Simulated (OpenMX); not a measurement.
# HfS2 (P-3m1) in OpenMX: further runs

Runs on HfS2. Level: PBE. Tasks: band structure, single point, equation of state.

All numbers are computed with OpenMX 3.8.5; they aren't measurements. Logs are shortened: lines on timing, memory, paths and dates and some standing lists are left out, and cuts for length are marked.

**What was measured.**

“Stress-Tuned Optical Transitions in Layered 1T-MX2 (M=Hf, Zr, Sn; X=S, Se) Crystals”, 2022, pmc:9565717 quotes, for a bulk crystal of HfS2: band gap 1.96 eV (indirect).

The runs below are set against these values where they give the same quantity.

### Step 1. The structure

Symmetry: P-3m1, No. 164, trigonal system. The conventional cell has a = 3.640 Å, b = 3.640 Å, c = 6.056 Å, α = 90.00°, β = 90.00°, γ = 120.00°. Hf (site symmetry -3m) has 6 S at 2.54 Å as nearest neighbours. S (site symmetry 3m) is surrounded by 3 Hf at 2.54 Å.

The cell is a database's computed one.

### Step 2. Band structure, PBE

The input, HfS2.dat:

```
System.CurrrentDirectory             ./
System.Name                          HfS2
DATA.PATH                            ./DFT_DATA13
level.of.stdout                      1
level.of.fileout                     0
Species.Number                       2
<Definition.of.Atomic.Species
  Hf  Hf7.0-s3p2d2           Hf_PBE13
  S   S7.0-s2p2d1            S_PBE13
Definition.of.Atomic.Species>

Atoms.Number                         3
Atoms.SpeciesAndCoordinates.Unit     FRAC
<Atoms.SpeciesAndCoordinates
    1  Hf    0.0000000000    0.0000000000    0.0000000000   6.000  6.000
    2  S     0.3333333333    0.6666666667    0.2360479500   3.000  3.000
    3  S     0.6666666667    0.3333333333    0.7639520500   3.000  3.000
Atoms.SpeciesAndCoordinates>

Atoms.UnitVectors.Unit               Ang
<Atoms.UnitVectors
     3.6396641800    0.0000000000    0.0000000000
    -1.8198320900    3.1520416411    0.0000000000
     0.0000000000    0.0000000000    6.0555624700
Atoms.UnitVectors>

scf.XcType                           GGA-PBE
scf.SpinPolarization                 off
scf.ElectronicTemperature            580.226
scf.energycutoff                     400.0
scf.maxIter                          100
scf.EigenvalueSolver                 band
scf.Kgrid                            9 9 5
scf.Mixing.Type                      rmm-diisk
scf.Init.Mixing.Weight               0.05
scf.Min.Mixing.Weight                0.001
scf.Max.Mixing.Weight                0.3
scf.Mixing.History                   25
scf.Mixing.StartPulay                8
scf.criterion                        1.0e-8
scf.stress.tensor                    on
MD.Type                              nomd
Band.dispersion                      on
Band.Nkpath                          9
<Band.kpath
   17   0.000000  0.000000  0.000000    0.500000  0.000000  0.000000  G M
   10   0.500000  0.000000  0.000000    0.333333  0.333333  0.000000  M K
   20   0.333333  0.333333  0.000000    0.000000  0.000000  0.000000  K G
    9   0.000000  0.000000  0.000000    0.000000  0.000000  0.500000  G A
   17   0.000000  0.000000  0.500000    0.500000  0.000000  0.500000  A L
   10   0.500000  0.000000  0.500000    0.333333  0.333333  0.500000  L H
   20   0.333333  0.333333  0.500000    0.000000  0.000000  0.500000  H A
    9   0.500000  0.000000  0.500000    0.500000  0.000000  0.000000  L M
    9   0.333333  0.333333  0.000000    0.333333  0.333333  0.500000  K H
Band.kpath>
```

Potentials or basis: OpenMX 2013 PBE set, Hf7.0-s3p2d2, S7.0-s2p2d1, grid cutoff 400 Ry.

Launch:

```
openmx HfS2.dat -nt 1 > HfS2.std
```

HfS2.out:

```text
Required cutoff energy (Ryd) for 3D-grids = 400.0000
      Used cutoff energy (Ryd) for 3D-grids = 360.5149, 360.5149, 390.7132
  Num. of grids of a-, b-, and c-axes = 36, 36, 72

  Num.Grid1.    36
  Num.Grid2.    36
  Num.Grid3.    72

  Cell_Volume =    468.817977367583 (Bohr^3)
  GridVol     =      0.005024198146 (Bohr^3)
  Cell vectors (bohr) of the grid cell (gtv)
    gtv_a =  0.191054666407,  0.000000000000,  0.000000000000
    gtv_b = -0.095527333203,  0.165458194619,  0.000000000000
    gtv_c =  0.000000000000,  0.000000000000,  0.158935469098
    |gtv_a| =  0.191054666407
    |gtv_b| =  0.191054666406
    |gtv_c| =  0.158935469098

***********************************************************

***********************************************************
                  SCF history at MD= 1
***********************************************************

   SCF=   1  NormRD=  1.000000000000  Uele= -19.179278338172
   SCF=   2  NormRD=  1.377276325465  Uele= -19.240262963965
   SCF=   3  NormRD=  1.334117231435  Uele= -19.250025472903
   SCF=   4  NormRD=  0.661120444273  Uele= -19.408450651101
   SCF=   5  NormRD=  0.364483688867  Uele= -19.469114065914
   SCF=   6  NormRD=  0.238279310552  Uele= -19.482037095872
   SCF=   7  NormRD=  0.166035205541  Uele= -19.483185425955
   SCF=   8  NormRD=  0.118357996733  Uele= -19.482263074085
   SCF=   9  NormRD=  0.009134452575  Uele= -19.479228626176
   SCF=  10  NormRD=  0.002977224378  Uele= -19.478053145461
   SCF=  11  NormRD=  0.002694634189  Uele= -19.475696689350
   SCF=  12  NormRD=  0.000085791600  Uele= -19.476507487815
   SCF=  13  NormRD=  0.000004181904  Uele= -19.476478211176
   SCF=  14  NormRD=  0.000000944246  Uele= -19.476478566533
   SCF=  15  NormRD=  0.000000194655  Uele= -19.476478506849
   SCF=  16  NormRD=  0.000000012298  Uele= -19.476478466787
   SCF=  17  NormRD=  0.000000000876  Uele= -19.476478467897

***********************************************************
        Total energy (Hartree) at MD = 1
***********************************************************

  Uele.        -19.476478467897

  Ukin.         22.438766056021
  UH0.        -820.542455518895
  UH1.           0.027851804364
  Una.         -28.180788696787
  Unl.           1.541929648876
  Uxc0.         -8.541066142911
  Uxc1.         -8.541066142911
  Ucore.       766.757613416391
  Uhub.          0.000000000000
  Ucs.           0.000000000000
  Uzs.           0.000000000000
  Uzo.           0.000000000000
  Uef.           0.000000000000
  UvdW           0.000000000000
  Utot.        -75.039215575852

  Note:
[... 19 lines left out ...]
  (see also PRB 72, 045121(2005) for the energy contributions)

  Chemical potential (Hartree)      -0.201319670741

***********************************************************
           Eigenvalues (Hartree) of SCF KS-eq.
***********************************************************

   Chemical Potential (Hatree) =  -0.20131967074121
   Number of States            =  24.00000000000000
   Eigenvalues
              Up-spin           Down-spin

   kloop=0
   k1=  -0.44444 k2=  -0.44445 k3=  -0.40000

    1   -2.50939520645270  -2.50939520645270
    2   -1.35306684345583  -1.35306684345583
    3   -1.34891622675277  -1.34891622675277
    4   -1.34854958003856  -1.34854958003856
    5   -0.65466696067565  -0.65466696067565
    6   -0.63692632167488  -0.63692632167488
[... 10 lines left out ...]
   17    0.03008798068379   0.03008798068379
   18    0.04891110329011   0.04891110329011
   [... 27 higher levels ...]

   kloop=1
   k1=  -0.44444 k2=  -0.44445 k3=  -0.20000

    1   -2.50939463068367  -2.50939463068367
    2   -1.35306483564849  -1.35306483564849
    3   -1.34891331474135  -1.34891331474135
    4   -1.34855265979118  -1.34855265979118
    5   -0.65364653923612  -0.65364653923612
    6   -0.63824011794600  -0.63824011794600
[... 10 lines left out ...]
   17    0.02196158030377   0.02196158030377
   18    0.06174103267944   0.06174103267944
   [... 27 higher levels ...]

   [... 200 further k-points ...]

   kloop=202
   k1=   0.00000 k2=  -0.00000 k3=   0.00000

    1   -2.50969571473611  -2.50969571473611
    2   -1.35028354198281  -1.35028354198281
    3   -1.34647978771690  -1.34647978771690
    4   -1.34647279889297  -1.34647279889297
    5   -0.70037798982121  -0.70037798982121
    6   -0.63902362845669  -0.63902362845669
[... 10 lines left out ...]
   17   -0.01862842544908  -0.01862842544908
   18   -0.00319609956615  -0.00319609956615
   [... 27 higher levels ...]

***********************************************************
                   Mulliken populations
***********************************************************

  Total spin moment (muB)   0.000000000

                    Up spin      Down spin     Sum           Diff
      1   Hf      5.617210751  5.617210751  11.234421502   0.000000000
      2    S      3.191394624  3.191394624   6.382789249   0.000000000
      3    S      3.191394624  3.191394624   6.382789249   0.000000000

 Sum of MulP: up   =    12.00000 down          =    12.00000
              total=    24.00000 ideal(neutral)=    24.00000

  Decomposed Mulliken populations

    1   Hf          Up spin      Down spin     Sum           Diff
            multiple
  s           0    0.998955888  0.998955888   1.997911775   0.000000000
   sum over m      0.998955888  0.998955888   1.997911775   0.000000000
  s           1    0.218366346  0.218366346   0.436732692   0.000000000
   sum over m      0.218366346  0.218366346   0.436732692   0.000000000
  s           2    0.007623762  0.007623762   0.015247525   0.000000000
   sum over m      0.007623762  0.007623762   0.015247525   0.000000000
   sum over m+mul  1.224945996  1.224945996   2.449891992   0.000000000
  px          0    0.995763388  0.995763388   1.991526777   0.000000000
  py          0    0.995788591  0.995788591   1.991577182   0.000000000
  pz          0    0.995532867  0.995532867   1.991065733   0.000000000
   sum over m      2.987084846  2.987084846   5.974169692   0.000000000
  px          1    0.104305685  0.104305685   0.208611370   0.000000000
  py          1    0.104342716  0.104342716   0.208685431   0.000000000
  pz          1    0.106804273  0.106804273   0.213608547   0.000000000
   sum over m      0.315452674  0.315452674   0.630905348   0.000000000
   sum over m+mul  3.302537520  3.302537520   6.605075040   0.000000000
  d3z^2-r^2   0    0.157641043  0.157641043   0.315282085   0.000000000
  dx^2-y^2    0    0.219829465  0.219829465   0.439658931   0.000000000
  dxy         0    0.220453139  0.220453139   0.440906277   0.000000000
  dxz         0    0.259840332  0.259840332   0.519680663   0.000000000
  dyz         0    0.259845782  0.259845782   0.519691563   0.000000000
   sum over m      1.117609760  1.117609760   2.235219520   0.000000000
  d3z^2-r^2   1   -0.011841945 -0.011841945  -0.023683890   0.000000000
  dx^2-y^2    1   -0.007559127 -0.007559127  -0.015118255   0.000000000
  dxy         1   -0.007566842 -0.007566842  -0.015133685   0.000000000
  dxz         1   -0.000457569 -0.000457569  -0.000915138   0.000000000
  dyz         1   -0.000457041 -0.000457041  -0.000914082   0.000000000
   sum over m     -0.027882525 -0.027882525  -0.055765050   0.000000000
   sum over m+mul  1.089727235  1.089727235   2.179454470   0.000000000

    2    S          Up spin      Down spin     Sum           Diff
            multiple
  s           0    0.926151401  0.926151401   1.852302802   0.000000000
   sum over m      0.926151401  0.926151401   1.852302802   0.000000000
  s           1    0.005148465  0.005148465   0.010296930   0.000000000
   sum over m      0.005148465  0.005148465   0.010296930   0.000000000
   sum over m+mul  0.931299866  0.931299866   1.862599732   0.000000000
  px          0    0.726294478  0.726294478   1.452588956   0.000000000
  py          0    0.726358167  0.726358167   1.452716333   0.000000000
  pz          0    0.742874241  0.742874241   1.485748481   0.000000000
   sum over m      2.195526885  2.195526885   4.391053770   0.000000000
  px          1    0.004656974  0.004656974   0.009313949   0.000000000
  py          1    0.004649950  0.004649950   0.009299901   0.000000000
  pz          1    0.009139194  0.009139194   0.018278389   0.000000000
   sum over m      0.018446119  0.018446119   0.036892238   0.000000000
   sum over m+mul  2.213973004  2.213973004   4.427946008   0.000000000
  d3z^2-r^2   0    0.010797389  0.010797389   0.021594778   0.000000000
  dx^2-y^2    0    0.007229003  0.007229003   0.014458006   0.000000000
  dxy         0    0.007236219  0.007236219   0.014472438   0.000000000
  dxz         0    0.010435588  0.010435588   0.020871176   0.000000000
  dyz         0    0.010423555  0.010423555   0.020847110   0.000000000
   sum over m      0.046121754  0.046121754   0.092243509   0.000000000
   sum over m+mul  0.046121754  0.046121754   0.092243509   0.000000000

    3    S          Up spin      Down spin     Sum           Diff
            multiple
  s           0    0.926151401  0.926151401   1.852302802   0.000000000
   sum over m      0.926151401  0.926151401   1.852302802   0.000000000
  s           1    0.005148465  0.005148465   0.010296930   0.000000000
   sum over m      0.005148465  0.005148465   0.010296930   0.000000000
   sum over m+mul  0.931299866  0.931299866   1.862599732   0.000000000
  px          0    0.726294478  0.726294478   1.452588956   0.000000000
  py          0    0.726358167  0.726358167   1.452716333   0.000000000
  pz          0    0.742874241  0.742874241   1.485748481   0.000000000
   sum over m      2.195526885  2.195526885   4.391053770   0.000000000
  px          1    0.004656974  0.004656974   0.009313949   0.000000000
  py          1    0.004649950  0.004649950   0.009299901   0.000000000
  pz          1    0.009139194  0.009139194   0.018278389   0.000000000
   sum over m      0.018446119  0.018446119   0.036892238   0.000000000
   sum over m+mul  2.213973004  2.213973004   4.427946008   0.000000000
  d3z^2-r^2   0    0.010797389  0.010797389   0.021594778   0.000000000
  dx^2-y^2    0    0.007229003  0.007229003   0.014458006   0.000000000
  dxy         0    0.007236219  0.007236219   0.014472438   0.000000000
  dxz         0    0.010435588  0.010435588   0.020871176   0.000000000
  dyz         0    0.010423555  0.010423555   0.020847110   0.000000000
   sum over m      0.046121754  0.046121754   0.092243509   0.000000000
   sum over m+mul  0.046121754  0.046121754   0.092243509   0.000000000

***********************************************************
       xyz-coordinates (Ang) and forces (Hartree/Bohr)
***********************************************************

<coordinates.forces
  3
    1    Hf     0.00000   0.00000   0.00000   0.000000000079  0.000000000000  0.000000000000
    2     S    -0.00000   2.10136   1.42940   0.000109320400 -0.000013747619  0.010644403382
    3     S     1.81983   1.05068   4.62616  -0.000109320478  0.000013747619 -0.010644403382
coordinates.forces>

***********************************************************
       Fractional coordinates of the final structure
***********************************************************

     1     Hf     0.00000000000000   0.00000000000000   0.00000000000000
     2      S     0.33333333330000   0.66666666670000   0.23604795000000
     3      S     0.66666666670000   0.33333333330000   0.76395205000000
```

It took 1.7 min on 1 thread of Intel Xeon 6975P-C (Granite Rapids), shared host; peak memory 0.7 GiB.

What came out:

| Quantity | Value |
| --- | --- |
| Free energy | -2041.9211 eV |
| Pressure | 3.2 GPa |
| Largest force | 0.547 eV/Å |
| Band gap on the k mesh | 1.10 eV, indirect (least direct gap 1.87 eV) |
| Band gap along the path | 1.07 eV, indirect (least direct gap 1.89 eV) |
| Mulliken charges | Hf +0.77; S -0.38 e |

Forces on the atoms (eV/Å):
```
Hf   0.000  0.000  0.000
S    0.006 -0.001  0.547
S   -0.006  0.001 -0.547
```

Levels at the corners of the path, in eV from the valence-band top:
| point | band 10 | band 11 | band 12 | band 13 | band 14 | band 15 |
| --- | --- | --- | --- | --- | --- | --- |
| Γ | -0.06 | -0.03 | -0.03 | 1.88 | 1.89 | 2.60 |
| M | -2.45 | -1.73 | -1.26 | 1.22 | 3.87 | 3.93 |
| K | -2.06 | -2.06 | -1.66 | 2.51 | 3.62 | 3.63 |
| Γ | -0.06 | -0.03 | -0.03 | 1.88 | 1.89 | 2.60 |
| A | -1.58 | -0.12 | -0.12 | 1.84 | 1.85 | 2.86 |
| L | -2.34 | -1.09 | -0.90 | 1.07 | 3.87 | 3.96 |
| H | -2.06 | -1.80 | -1.80 | 2.65 | 3.36 | 3.37 |
| A|L | -1.58 | -0.12 | -0.12 | 1.84 | 1.85 | 2.86 |
| M|K | -2.45 | -1.73 | -1.26 | 1.22 | 3.87 | 3.93 |
| H | -2.06 | -1.80 | -1.80 | 2.65 | 3.36 | 3.37 |

Caveat: Mulliken charges move with the basis; spin-orbit coupling is left out, which moves the levels of the heavy elements; this functional lacks dispersion, which binds the layers, so the pressure and a relaxed spacing across them are unreliable; the basis of atomic orbitals isn't converged, which shifts pressures, moduli and gaps.

### Step 3. Single point, PBE, 23.16 Å³/atom

Changes to HfS2.dat since step 2:

```diff
@@ -40,16 +40,2 @@
 scf.criterion                        1.0e-8
-scf.stress.tensor                    on
 MD.Type                              nomd
-Band.dispersion                      on
-Band.Nkpath                          9
-<Band.kpath
-   17   0.000000  0.000000  0.000000    0.500000  0.000000  0.000000  G M
-   10   0.500000  0.000000  0.000000    0.333333  0.333333  0.000000  M K
-   20   0.333333  0.333333  0.000000    0.000000  0.000000  0.000000  K G
-    9   0.000000  0.000000  0.000000    0.000000  0.000000  0.500000  G A
-   17   0.000000  0.000000  0.500000    0.500000  0.000000  0.500000  A L
-   10   0.500000  0.000000  0.500000    0.333333  0.333333  0.500000  L H
-   20   0.333333  0.333333  0.500000    0.000000  0.000000  0.500000  H A
-    9   0.500000  0.000000  0.500000    0.500000  0.000000  0.000000  L M
-    9   0.333333  0.333333  0.000000    0.333333  0.333333  0.500000  K H
-Band.kpath>
```

Potentials or basis: OpenMX 2013 PBE set, Hf7.0-s3p2d2, S7.0-s2p2d1, fixed grid of 36 × 36 × 72 points.

Launch:

```
openmx HfS2.dat -nt 1 > HfS2.std
```

Wall time 1.7 min (1 thread of Intel Xeon 6975P-C (Granite Rapids), shared host); peak memory 0.7 GiB.

It converged, with:

| Property | Result |
| --- | --- |
| Free energy | -2041.9211 eV |
| Largest force | 0.547 eV/Å |
| Band gap on the k mesh | 1.10 eV, indirect (least direct gap 1.87 eV) |
| Mulliken charges | Hf +0.77; S -0.38 e |

Caveat: Mulliken charges move with the basis; spin-orbit coupling is left out, which moves the levels of the heavy elements; an odd mesh through Γ misses points on the zone boundary, where band edges often lie; this functional lacks dispersion, which binds the layers, so the pressure and a relaxed spacing across them are unreliable; the basis of atomic orbitals isn't converged, which shifts pressures, moduli and gaps.

### Step 4. Single point, PBE, 22.69 Å³/atom (volume scaled by 0.98)

Changes to HfS2.dat since step 3:

```diff
@@ -21,5 +21,5 @@
 <Atoms.UnitVectors
-     3.6396641800    0.0000000000    0.0000000000
-    -1.8198320900    3.1520416411    0.0000000000
-     0.0000000000    0.0000000000    6.0555624700
+     3.6152361676    0.0000000000    0.0000000000
+    -1.8076180838    3.1308863618    0.0000000000
+     0.0000000000    0.0000000000    6.0149198866
 Atoms.UnitVectors>
@@ -29,3 +29,2 @@
 scf.ElectronicTemperature            580.226
-scf.energycutoff                     400.0
 scf.maxIter                          100
@@ -41 +40,3 @@
 MD.Type                              nomd
+scf.Ngrid                            36 36 72
+scf.energycutoff                     400.0
```

Launch:

```
openmx HfS2.dat -nt 1 > HfS2.std
```

It took 87 s on 1 thread of Intel Xeon 6975P-C (Granite Rapids), shared host; peak memory 0.7 GiB.

It converged, with:

* Free energy: -2041.8845 eV
* Largest force: 0.819 eV/Å
* Band gap on the k mesh: 1.08 eV, indirect (least direct gap 1.87 eV)
* Mulliken charges: Hf +0.76; S -0.38 e

Caveat: Mulliken charges move with the basis; spin-orbit coupling is left out, which moves the levels of the heavy elements; an odd mesh through Γ misses points on the zone boundary, where band edges often lie; this functional lacks dispersion, which binds the layers, so the pressure and a relaxed spacing across them are unreliable; the basis of atomic orbitals isn't converged, which shifts pressures, moduli and gaps.

### Step 5. Single point, PBE, 23.62 Å³/atom (volume scaled by 1.02)

Changes to HfS2.dat since step 4:

```diff
@@ -21,5 +21,5 @@
 <Atoms.UnitVectors
-     3.6152361676    0.0000000000    0.0000000000
-    -1.8076180838    3.1308863618    0.0000000000
-     0.0000000000    0.0000000000    6.0149198866
+     3.6637686188    0.0000000000    0.0000000000
+    -1.8318843094    3.1729166974    0.0000000000
+     0.0000000000    0.0000000000    6.0956667015
 Atoms.UnitVectors>
```

Launch:

```
openmx HfS2.dat -nt 1 > HfS2.std
```

Run time: 90 s. Hardware: 1 thread of Intel Xeon 6975P-C (Granite Rapids), shared host; peak memory 0.68 GiB.

Results (log left out):

```yaml
Free_energy: -2041.9400 eV
Largest_force: 0.295 eV/Å
Band_gap_on_the_k_mesh: 1.12 eV, indirect (least direct gap 1.88 eV)
Mulliken_charges: Hf +0.77; S -0.38 e
```

Caveat: Mulliken charges move with the basis; spin-orbit coupling is left out, which moves the levels of the heavy elements; an odd mesh through Γ misses points on the zone boundary, where band edges often lie; this functional lacks dispersion, which binds the layers, so the pressure and a relaxed spacing across them are unreliable; the basis of atomic orbitals isn't converged, which shifts pressures, moduli and gaps.

[end of part 1 of 2]
